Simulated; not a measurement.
Input of a run:

File input.yaml:

```yaml
crystal:
  lattice:
    - [0.0, 3.19375, 3.19375]
    - [3.19375, 0.0, 3.19375]
    - [3.19375, 3.19375, 0.0]
  atoms:
    - { symbol: Ba, position: [0.0, 0.0, 0.0] }
    - { symbol: S, position: [0.5, 0.5, 0.5] }
kpoints:
  mp_grid: { grid: [7, 7, 7] }
  band_path:
    path:
      - [0.0, 0.0, 0.0]
      - [0.5, 0.0, 0.5]
      - [0.5, 0.25, 0.75]
      - [0.375, 0.375, 0.75]
      - [0.0, 0.0, 0.0]
      - [0.5, 0.5, 0.5]
      - [0.625, 0.25, 0.625]
      - [0.5, 0.25, 0.75]
    npoints: 8
scf:
  occupations: { method: fermi_dirac, width: 0.05 }
hamiltonian:
  xc: r2scan
  pseudopotentials: { kind: all_electron, lapw: { basis_error: 0.001 } }
output:
  forces: true
  stress: true
  eigenvalues: true
```

Potentials or basis: all-electron LAPW, scalar-relativistic.

Run with:

```sh
$ dft run input.yaml --threads 1 --pin off --max-ram 3072MiB --backend cpu --events-out ev --progress --plain --runs-dir out
```

(1) Predict the band gap on the k mesh.

(2) Predict the pressure.

(3) Predict the band gap along the path.

Answers

(1) 2.61 eV, indirect (least direct gap 2.73 eV).

(2) 0.8 GPa.

(3) 2.55 eV, indirect (least direct gap 2.66 eV).

Caveat: spin-orbit coupling is left out, which moves the levels of the heavy elements.

**The experiment to reproduce.**

A printed reference work, monograph, original work of 1988 reports, for a bulk crystal of BaS at 2 K: band gap 3.806 eV (indirect).

A measured gap of BaS is 3.806 eV (indirect; 2 K; a printed reference work, monograph, original work of 1988); the calculated 2.55 eV misses it by -1.25 eV. Spin-orbit coupling on Ba is left out. The value is that of r2SCAN, without temperature or zero-point motion.

Run time: the r2SCAN band structure behind this (2 atoms in its input) needed 9.5 s (wall time) on one thread of Arm Neoverse V1, with a peak memory of 0.3 GiB. The host was shared, so the time is rough. The program was a development build.
